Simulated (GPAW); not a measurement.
## Mg2Ge in GPAW: convergence with smearing width (eV)

Mg2Ge:

```
Ge Mg
1.0
     0.00000    3.18900    3.18900
     3.18900    0.00000    3.18900
     3.18900    3.18900    0.00000
Ge Mg
1 2
Direct
  0.00000 0.00000 0.00000
  0.75000 0.75000 0.75000
  0.25000 0.25000 0.25000
```

- Program: GPAW 26.7.0
- Task: convergence study
- Functional: r2SCAN
- Potentials or basis: GPAW PAW data sets (gpaw-data 1.2.1)
- Cutoff: 800 eV
- Basis: pw
- k mesh: 7 × 7 × 7
- Occupations: marzari-vanderbilt, width 0.5 eV
- Spin: no spin polarisation

These are the settings of the first run; the series varies smearing width (eV), with any setting tied to it.

Hardware: 1 thread of Arm Neoverse V2 (shared host).

Q: The values tried are 0.5, 0.3, 0.2, 0.15, 0.1, 0.05, 0.025, 0.01, loosest first. From which on does the energy stay within 1 meV/atom of the tightest run that finished?

A: From 0.2 on.

| smearing width (eV) | energy less the tightest run, at zero smearing (meV/atom) | pressure (GPa) | SCF cycles | CPU time (s) | peak memory (GiB) |
| --- | --- | --- | --- | --- | --- |
| 0.5 | 5.24 | -0.08 | 10 | 78 | 0.27 |
| 0.3 | 1.50 | -0.04 | 10 | 76 | 0.27 |
| 0.2 | 0.71 | -0.03 | 10 | 75 | 0.27 |
| 0.15 | 0.36 | -0.03 | 10 | 75 | 0.27 |
| 0.1 | 0.05 | -0.03 | 10 | 75 | 0.27 |
| 0.05 | 0.02 | -0.03 | 10 | 74 | 0.27 |
| 0.025 | 0.00 | -0.03 | 10 | 74 | 0.27 |
| 0.01 | 0.00 | -0.03 | 10 | 75 | 0.27 |

Against the tightest run, the pressure stays within 0.1 GPa from 0.5 on. The tightest run that finished is the yardstick and may itself not be fully converged.

Caveat, for the tightest run too: this smearing can pin the Fermi level at a band edge; the PAW data sets were made with another functional, which shifts forces and pressure a little.
